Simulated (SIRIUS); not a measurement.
InTe, 2 atoms in the cell. The typed cell holds 2 atoms: a = 4.420 Å, b = 4.433 Å, c = 4.422 Å, α = 58.82°, β = 57.15°, γ = 58.04°.  The cell isn't the ideal one: cell strained at random at fixed volume.

* Program: SIRIUS 7.10.0
* Task: single point
* Functional: PBE
* Dispersion: D3(BJ)
* Potentials or basis: in-house norm-conserving set, PBE (scalar relativistic)
* Cutoff: 1127 eV
* Density cutoff: 4507 eV
* k mesh: 4 × 4 × 4
* Occupations: methfessel-paxton, width 0.01 eV
* Spin: collinear spin, ferromagnetic start
* Starting moments: [0.5, 0.0] μB
* Libxc names: ["XC_GGA_X_PBE", "XC_GGA_C_PBE"]
* Energy tol: 1e-08 Ha
* Density tol: 1e-06
* Mixer: anderson
* Mixing beta: 0.5
* Max scf: 100

Potentials or basis: in-house norm-conserving set, PBE (scalar relativistic).

Command:

```console
$ upf_to_json In.upf
$ upf_to_json Te.upf
$ OMP_NUM_THREADS=1 python run.py
```

Hardware: 1 thread of Arm Neoverse V1 (shared host).

Q: How long does it take, and how much memory?

A: Wall time 9.6 min on 1 thread of Arm Neoverse V1, with other jobs on the host, peak memory 0.81 GiB. Counts: scf iterations 21, k points 36, plane waves 5017, bands 23, scf runs 1.
